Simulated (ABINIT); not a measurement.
# MnRh (Pm-3m) in ABINIT: a series of runs

Aim: see how the results for MnRh move with the level of theory and the settings. Levels: LDA, PBEsol. Tasks: equation of state.

Everything below comes from runs of ABINIT 10.8.3 (patched build). Logs are shortened: lines on timing, memory, paths and dates and some standing lists are left out, and cuts for length are marked. The log counts tension as positive stress, the text compression.

## Step 1: Starting point

It takes space group Pm-3m (No. 221, cubic). The conventional cell has a = 3.044 Å, b = 3.044 Å, c = 3.044 Å, α = 90.00°, β = 90.00°, γ = 90.00°. Rh (site symmetry m-3m) is surrounded by 8 Mn at 2.64 Å. Mn (site symmetry m-3m) is surrounded by 8 Rh at 2.64 Å.

## Step 2: Equation of state, LDA, collinear spin, ferromagnetic start

run.abi

```
# Datasets: one volume each
ndtset 7
getwfk -1
scalecart1 3*0.9795861087
scalecart2 3*0.9864848297
scalecart3 3*0.9932883884
scalecart4 3*1.0000000000
scalecart5 3*1.0066227096
scalecart6 3*1.0131594038
scalecart7 3*1.0196128224

# Pseudopotentials
pp_dirpath "./"
pseudos "Rh.LDA_PW-JTH.xml, Mn.LDA_PW-JTH.xml"

# Structure
acell 3*1.0 Angstrom
rprim
     3.0440000000     0.0000000000     0.0000000000
     0.0000000000     3.0440000000     0.0000000000
     0.0000000000     0.0000000000     3.0440000000
ntypat 2
znucl 45 25
natom 2
typat 1 2
xred
     0.5000000000     0.5000000000     0.5000000000
     0.0000000000     0.0000000000     0.0000000000

# Plane-wave basis
ecut 26.0
pawecutdg 48.0

# k points
kptopt 1
ngkpt 6 6 6
nshiftk 1
shiftk 0.0 0.0 0.0

# Exchange and correlation
ixc 7

# Bands and occupations
nband 22
occopt 3
tsmear 0.05 eV

# Spin
nsppol 2
spinat
     0.0000000000     0.0000000000     0.6000000000
     0.0000000000     0.0000000000     4.0000000000

# SCF cycle
nstep 100
tolvrs 1.0e-9

# Output
iomode 3
prtwf 1
prtden 0
prteig 0
prtebands 0
```

Potentials or basis: JTH PAW LDA v2.0.

Run with:

```sh
abinit run.abi > log 2>&1
```

run.abo:

```text
.Version 10.8.3 of ABINIT
 DATASET    1 : space group Pm -3 m (#221); Bravais cP (primitive cubic)
================================================================================
 Values of the parameters that define the memory need for DATASET  1.
     intxc =       0    ionmov =       0      iscf =      17    lmnmax =      18
     lnmax =       6     mgfft =      27  mpssoang =       3    mqgrid =    3001
     natom =       2  nloc_mem =       2    nspden =       2   nspinor =       1
    nsppol =       2      nsym =      48    n1xccc =       1    ntypat =       2
    occopt =       3   xclevel =       1
       mpw =        1149          nfft =       19683          nkpt =          20
 PAW method is used; the additional fine FFT grid is defined by:
   mgfftf=        36    nfftf =     46656
================================================================================
================================================================================
[... 71 lines left out ...]
 DATASET    7 : space group Pm -3 m (#221); Bravais cP (primitive cubic)
================================================================================
 Values of the parameters that define the memory need for DATASET  7.
     intxc =       0    ionmov =       0      iscf =      17    lmnmax =      18
     lnmax =       6     mgfft =      30  mpssoang =       3    mqgrid =    3001
     natom =       2  nloc_mem =       2    nspden =       2   nspinor =       1
    nsppol =       2      nsym =      48    n1xccc =       1    ntypat =       2
    occopt =       3   xclevel =       1
       mpw =        1304          nfft =       27000          nkpt =          20
 PAW method is used; the additional fine FFT grid is defined by:
   mgfftf=        40    nfftf =     64000
================================================================================
================================================================================

--------------------------------------------------------------------------------
------------- Echo of variables that govern the present computation ------------
--------------------------------------------------------------------------------
 -outvars: echo values of preprocessed input variables --------
            acell      1.8897261259E+00  1.8897261259E+00  1.8897261259E+00 Bohr
              amu      1.02905500E+02  5.49380500E+01
             ecut      2.60000000E+01 Hartree
           getwfk          -1
              ixc           7
           jdtset        1    2    3    4    5    6    7
         kptrlatt        6    0    0      0    6    0      0    0    6
          kptrlen1     3.38093938E+01
          kptrlen2     3.40474959E+01
          kptrlen3     3.42823137E+01
          kptrlen4     3.45139580E+01
          kptrlen5     3.47425339E+01
          kptrlen6     3.49681411E+01
          kptrlen7     3.51908741E+01
            natom           2
            nband          22
           ndtset           7
            ngfft1         27      27      27
            ngfft2         30      30      30
            ngfft3         30      30      30
            ngfft4         30      30      30
            ngfft5         30      30      30
            ngfft6         30      30      30
            ngfft7         30      30      30
          ngfftdg1         36      36      36
          ngfftdg2         36      36      36
          ngfftdg3         36      36      36
          ngfftdg4         36      36      36
          ngfftdg5         40      40      40
          ngfftdg6         40      40      40
          ngfftdg7         40      40      40
             nkpt          20
           nspden           2
           nsppol           2
            nstep         100
             nsym          48
           ntypat           2
           occopt           3
        pawecutdg      4.80000000E+01 Hartree
           prtden           0
        prtebands           0
           prteig           0
            rprim1     2.9818601149E+00  0.0000000000E+00  0.0000000000E+00
                       0.0000000000E+00  2.9818601149E+00  0.0000000000E+00
                       0.0000000000E+00  0.0000000000E+00  2.9818601149E+00
            rprim2     3.0028598216E+00  0.0000000000E+00  0.0000000000E+00
                       0.0000000000E+00  3.0028598216E+00  0.0000000000E+00
                       0.0000000000E+00  0.0000000000E+00  3.0028598216E+00
            rprim3     3.0235698543E+00  0.0000000000E+00  0.0000000000E+00
                       0.0000000000E+00  3.0235698543E+00  0.0000000000E+00
                       0.0000000000E+00  0.0000000000E+00  3.0235698543E+00
            rprim4     3.0440000000E+00  0.0000000000E+00  0.0000000000E+00
                       0.0000000000E+00  3.0440000000E+00  0.0000000000E+00
                       0.0000000000E+00  0.0000000000E+00  3.0440000000E+00
            rprim5     3.0641595280E+00  0.0000000000E+00  0.0000000000E+00
                       0.0000000000E+00  3.0641595280E+00  0.0000000000E+00
                       0.0000000000E+00  0.0000000000E+00  3.0641595280E+00
            rprim6     3.0840572252E+00  0.0000000000E+00  0.0000000000E+00
                       0.0000000000E+00  3.0840572252E+00  0.0000000000E+00
                       0.0000000000E+00  0.0000000000E+00  3.0840572252E+00
            rprim7     3.1037014314E+00  0.0000000000E+00  0.0000000000E+00
                       0.0000000000E+00  3.1037014314E+00  0.0000000000E+00
                       0.0000000000E+00  0.0000000000E+00  3.1037014314E+00
          spgroup         221
           spinat      0.0000000000E+00  0.0000000000E+00  6.0000000000E-01
                       0.0000000000E+00  0.0000000000E+00  4.0000000000E+00
           tolvrs      1.00000000E-09
           tsmear      1.83746611E-03 Hartree
            typat      1  2
           useylm           1
           xangst1     1.4909300574E+00  1.4909300574E+00  1.4909300574E+00
                       0.0000000000E+00  0.0000000000E+00  0.0000000000E+00
           xangst2     1.5014299108E+00  1.5014299108E+00  1.5014299108E+00
                       0.0000000000E+00  0.0000000000E+00  0.0000000000E+00
           xangst3     1.5117849271E+00  1.5117849271E+00  1.5117849271E+00
                       0.0000000000E+00  0.0000000000E+00  0.0000000000E+00
           xangst4     1.5220000000E+00  1.5220000000E+00  1.5220000000E+00
                       0.0000000000E+00  0.0000000000E+00  0.0000000000E+00
           xangst5     1.5320797640E+00  1.5320797640E+00  1.5320797640E+00
                       0.0000000000E+00  0.0000000000E+00  0.0000000000E+00
           xangst6     1.5420286126E+00  1.5420286126E+00  1.5420286126E+00
                       0.0000000000E+00  0.0000000000E+00  0.0000000000E+00
           xangst7     1.5518507157E+00  1.5518507157E+00  1.5518507157E+00
                       0.0000000000E+00  0.0000000000E+00  0.0000000000E+00
            xcart1     2.8174494814E+00  2.8174494814E+00  2.8174494814E+00
                       0.0000000000E+00  0.0000000000E+00  0.0000000000E+00
            xcart2     2.8372913287E+00  2.8372913287E+00  2.8372913287E+00
                       0.0000000000E+00  0.0000000000E+00  0.0000000000E+00
            xcart3     2.8568594736E+00  2.8568594736E+00  2.8568594736E+00
                       0.0000000000E+00  0.0000000000E+00  0.0000000000E+00
            xcart4     2.8761631636E+00  2.8761631636E+00  2.8761631636E+00
                       0.0000000000E+00  0.0000000000E+00  0.0000000000E+00
            xcart5     2.8952111570E+00  2.8952111570E+00  2.8952111570E+00
                       0.0000000000E+00  0.0000000000E+00  0.0000000000E+00
            xcart6     2.9140117561E+00  2.9140117561E+00  2.9140117561E+00
                       0.0000000000E+00  0.0000000000E+00  0.0000000000E+00
            xcart7     2.9325728410E+00  2.9325728410E+00  2.9325728410E+00
                       0.0000000000E+00  0.0000000000E+00  0.0000000000E+00
             xred      5.0000000000E-01  5.0000000000E-01  5.0000000000E-01
                       0.0000000000E+00  0.0000000000E+00  0.0000000000E+00
            znucl       45.00000   25.00000

================================================================================

 chkinp: Checking input parameters for consistency, jdtset=   1.

 chkinp: Checking input parameters for consistency, jdtset=   2.
[... 40 lines left out ...]
 getcut: wavevector=  0.0000  0.0000  0.0000  ngfft=  36  36  36
         ecut(hartree)=     48.000   => boxcut(ratio)=   2.04847

--- Pseudopotential description ------------------------------------------------
- pspini: atom type   1  psp file is ./Rh.LDA_PW-JTH.xml
 Pseudopotential format is: paw10
 basis_size (lnmax)=  6 (lmn_size= 18), orbitals=   0   0   1   1   2   2
 Spheres core radius: rc_sph= 2.21251062
 Shapefunction is SIN type: shapef(r)=[sin(pi*r/rshp)/(pi*r/rshp)]**2
 Radius for shape functions =  2.00372819
 Compensation charge density is not taken into account in XC energy/potential

- pspini: atom type   2  psp file is ./Mn.LDA_PW-JTH.xml
 Pseudopotential format is: paw10
 basis_size (lnmax)=  6 (lmn_size= 18), orbitals=   0   0   1   1   2   2
 Spheres core radius: rc_sph= 2.11191681
 Shapefunction is SIN type: shapef(r)=[sin(pi*r/rshp)/(pi*r/rshp)]**2
 Radius for shape functions =  1.80270168
 Compensation charge density is not taken into account in XC energy/potential

   1.62602756E+03                                ecore*ucvol(ha*bohr**3)
--------------------------------------------------------------------------------

================================================================================

--- !BeginCycle
iteration_state: {dtset: 1, }
solver: {iscf: 17, nstep: 100, nline: 4, wfoptalg: 10, }
tolerances: {tolvrs: 1.00E-09, }
...
[... 1466 lines left out ...]
-Cartesian components of stress tensor (GPa)         [Pressure= -2.3425E+01 GPa]
- sigma(1 1)=  2.34254096E+01  sigma(3 2)=  0.00000000E+00
- sigma(2 2)=  2.34254096E+01  sigma(3 1)=  0.00000000E+00
- sigma(3 3)=  2.34254096E+01  sigma(2 1)=  0.00000000E+00

== END DATASET(S) ==============================================================
================================================================================

 -outvars: echo values of variables after computation  --------
            acell      1.8897261259E+00  1.8897261259E+00  1.8897261259E+00 Bohr
           etotal1    -2.1660261641E+02
           etotal2    -2.1660165564E+02
           etotal3    -2.1660020398E+02
           etotal4    -2.1659832177E+02
           etotal5    -2.1659604270E+02
           etotal6    -2.1659343758E+02
           etotal7    -2.1659054490E+02
            fcart1    -0.0000000000E+00 -0.0000000000E+00 -0.0000000000E+00
                      -0.0000000000E+00 -0.0000000000E+00 -0.0000000000E+00
            fcart2    -0.0000000000E+00 -0.0000000000E+00 -0.0000000000E+00
                      -0.0000000000E+00 -0.0000000000E+00 -0.0000000000E+00
            fcart3    -0.0000000000E+00 -0.0000000000E+00 -0.0000000000E+00
                      -0.0000000000E+00 -0.0000000000E+00 -0.0000000000E+00
            fcart4    -0.0000000000E+00 -0.0000000000E+00 -0.0000000000E+00
                      -0.0000000000E+00 -0.0000000000E+00 -0.0000000000E+00
            fcart5    -0.0000000000E+00 -0.0000000000E+00 -0.0000000000E+00
                      -0.0000000000E+00 -0.0000000000E+00 -0.0000000000E+00
[... 38 lines left out ...]
                       0.0000000000E+00  0.0000000000E+00  0.0000000000E+00
           xangst1     1.4909300574E+00  1.4909300574E+00  1.4909300574E+00
                       0.0000000000E+00  0.0000000000E+00  0.0000000000E+00
           xangst2     1.5014299108E+00  1.5014299108E+00  1.5014299108E+00
                       0.0000000000E+00  0.0000000000E+00  0.0000000000E+00
           xangst3     1.5117849271E+00  1.5117849271E+00  1.5117849271E+00
                       0.0000000000E+00  0.0000000000E+00  0.0000000000E+00
           xangst4     1.5220000000E+00  1.5220000000E+00  1.5220000000E+00
                       0.0000000000E+00  0.0000000000E+00  0.0000000000E+00
           xangst5     1.5320797640E+00  1.5320797640E+00  1.5320797640E+00
                       0.0000000000E+00  0.0000000000E+00  0.0000000000E+00
           xangst6     1.5420286126E+00  1.5420286126E+00  1.5420286126E+00
                       0.0000000000E+00  0.0000000000E+00  0.0000000000E+00
           xangst7     1.5518507157E+00  1.5518507157E+00  1.5518507157E+00
                       0.0000000000E+00  0.0000000000E+00  0.0000000000E+00
             xred      5.0000000000E-01  5.0000000000E-01  5.0000000000E-01
                       0.0000000000E+00  0.0000000000E+00  0.0000000000E+00
 Calculation completed.
```

Wall time 4.2 min (1 thread of Intel Xeon Platinum 8488C (Sapphire Rapids), shared host); peak memory 0.15 GiB.

Results:

```
Equilibrium volume : 12.94 Å³/atom (rough: see the caveat)
Bulk modulus       : 232 GPa (rough)
```

Energy against volume, from the lowest point:
| volume (Å³/atom) | energy (meV/atom) |
| --- | --- |
| 13.257 | 0.00 |
| 13.539 | 13.07 |
| 13.821 | 32.82 |
| 14.103 | 58.43 |
| 14.385 | 89.44 |
| 14.667 | 124.88 |
| 14.949 | 164.24 |

Caveat: pressures at fixed basis lie under the slope of the energies; the minimum lies near or beyond the end of the volumes run.

## Step 3: Equation of state, PBEsol, collinear spin, ferromagnetic start

run.abi, as its differences from that of step 2:

```diff
@@ -13,3 +13,3 @@
 pp_dirpath "./"
-pseudos "Rh.LDA_PW-JTH.xml, Mn.LDA_PW-JTH.xml"
+pseudos "Rh.GGA_PBE-JTH.xml, Mn.GGA_PBE-JTH.xml"
 
@@ -32,2 +32,3 @@
 pawecutdg 48.0
+pawxcdev 0
 
@@ -40,3 +41,3 @@
 # Exchange and correlation
-ixc 7
+ixc -116133
```

Potentials or basis: JTH PAW PBE v2.0.

Run with:

```sh
abinit run.abi > log 2>&1
```

run.abo:

```text
.Version 10.8.3 of ABINIT
 DATASET    1 : space group Pm -3 m (#221); Bravais cP (primitive cubic)
================================================================================
 Values of the parameters that define the memory need for DATASET  1.
     intxc =       0    ionmov =       0      iscf =      17    lmnmax =      18
     lnmax =       6     mgfft =      27  mpssoang =       3    mqgrid =    3001
     natom =       2  nloc_mem =       2    nspden =       2   nspinor =       1
    nsppol =       2      nsym =      48    n1xccc =       1    ntypat =       2
    occopt =       3   xclevel =       2
       mpw =        1149          nfft =       19683          nkpt =          20
 PAW method is used; the additional fine FFT grid is defined by:
   mgfftf=        36    nfftf =     46656
================================================================================
================================================================================
[... 71 lines left out ...]
 DATASET    7 : space group Pm -3 m (#221); Bravais cP (primitive cubic)
================================================================================
 Values of the parameters that define the memory need for DATASET  7.
     intxc =       0    ionmov =       0      iscf =      17    lmnmax =      18
     lnmax =       6     mgfft =      30  mpssoang =       3    mqgrid =    3001
     natom =       2  nloc_mem =       2    nspden =       2   nspinor =       1
    nsppol =       2      nsym =      48    n1xccc =       1    ntypat =       2
    occopt =       3   xclevel =       2
       mpw =        1304          nfft =       27000          nkpt =          20
 PAW method is used; the additional fine FFT grid is defined by:
   mgfftf=        40    nfftf =     64000
================================================================================
================================================================================

--------------------------------------------------------------------------------
------------- Echo of variables that govern the present computation ------------
--------------------------------------------------------------------------------
 -outvars: echo values of preprocessed input variables --------
            acell      1.8897261259E+00  1.8897261259E+00  1.8897261259E+00 Bohr
              amu      1.02905500E+02  5.49380500E+01
             ecut      2.60000000E+01 Hartree
           getwfk          -1
              ixc     -116133
[... 160 lines left out ...]
--------------------------------------------------------------------------------

================================================================================

--- !BeginCycle
iteration_state: {dtset: 1, }
solver: {iscf: 17, nstep: 100, nline: 4, wfoptalg: 10, }
tolerances: {tolvrs: 1.00E-09, }
...
[... 1449 lines left out ...]
-Cartesian components of stress tensor (GPa)         [Pressure= -1.7610E+01 GPa]
- sigma(1 1)=  1.76099210E+01  sigma(3 2)=  0.00000000E+00
- sigma(2 2)=  1.76099210E+01  sigma(3 1)=  0.00000000E+00
- sigma(3 3)=  1.76099210E+01  sigma(2 1)=  0.00000000E+00

== END DATASET(S) ==============================================================
================================================================================

 -outvars: echo values of variables after computation  --------
            acell      1.8897261259E+00  1.8897261259E+00  1.8897261259E+00 Bohr
           etotal1    -2.1615785618E+02
           etotal2    -2.1615780115E+02
           etotal3    -2.1615721686E+02
           etotal4    -2.1615617658E+02
           etotal5    -2.1615472764E+02
           etotal6    -2.1615293343E+02
           etotal7    -2.1615081465E+02
            fcart1    -0.0000000000E+00 -0.0000000000E+00 -0.0000000000E+00
                      -0.0000000000E+00 -0.0000000000E+00 -0.0000000000E+00
            fcart2    -0.0000000000E+00 -0.0000000000E+00 -0.0000000000E+00
                      -0.0000000000E+00 -0.0000000000E+00 -0.0000000000E+00
            fcart3    -0.0000000000E+00 -0.0000000000E+00 -0.0000000000E+00
                      -0.0000000000E+00 -0.0000000000E+00 -0.0000000000E+00
            fcart4    -0.0000000000E+00 -0.0000000000E+00 -0.0000000000E+00
                      -0.0000000000E+00 -0.0000000000E+00 -0.0000000000E+00
            fcart5    -0.0000000000E+00 -0.0000000000E+00 -0.0000000000E+00
                      -0.0000000000E+00 -0.0000000000E+00 -0.0000000000E+00
[... 38 lines left out ...]
                       0.0000000000E+00  0.0000000000E+00  0.0000000000E+00
           xangst1     1.4909300574E+00  1.4909300574E+00  1.4909300574E+00
                       0.0000000000E+00  0.0000000000E+00  0.0000000000E+00
           xangst2     1.5014299108E+00  1.5014299108E+00  1.5014299108E+00
                       0.0000000000E+00  0.0000000000E+00  0.0000000000E+00
           xangst3     1.5117849271E+00  1.5117849271E+00  1.5117849271E+00
                       0.0000000000E+00  0.0000000000E+00  0.0000000000E+00
           xangst4     1.5220000000E+00  1.5220000000E+00  1.5220000000E+00
                       0.0000000000E+00  0.0000000000E+00  0.0000000000E+00
           xangst5     1.5320797640E+00  1.5320797640E+00  1.5320797640E+00
                       0.0000000000E+00  0.0000000000E+00  0.0000000000E+00
           xangst6     1.5420286126E+00  1.5420286126E+00  1.5420286126E+00
                       0.0000000000E+00  0.0000000000E+00  0.0000000000E+00
           xangst7     1.5518507157E+00  1.5518507157E+00  1.5518507157E+00
                       0.0000000000E+00  0.0000000000E+00  0.0000000000E+00
             xred      5.0000000000E-01  5.0000000000E-01  5.0000000000E-01
                       0.0000000000E+00  0.0000000000E+00  0.0000000000E+00
 Calculation completed.
```

It took 6.1 min on 1 thread of Intel Xeon Platinum 8488C (Sapphire Rapids), shared host; peak memory 0.18 GiB.

Results:

```yaml
Equilibrium_volume: 13.37 Å³/atom
Bulk_modulus: 207 GPa
Pressure_derivative_of_the_bulk_modulus: "5.1 (rough: it moves with the points fitted)"
```

Energy against volume, from the lowest point:
| volume (Å³/atom) | energy (meV/atom) |
| --- | --- |
| 13.257 | 0.00 |
| 13.539 | 0.75 |
| 13.821 | 8.70 |
| 14.103 | 22.85 |
| 14.385 | 42.57 |
| 14.667 | 66.98 |
| 14.949 | 95.80 |

Caveat: pressures at fixed basis lie under the slope of the energies; the PAW data sets were made with another functional, which shifts forces and pressure a little.
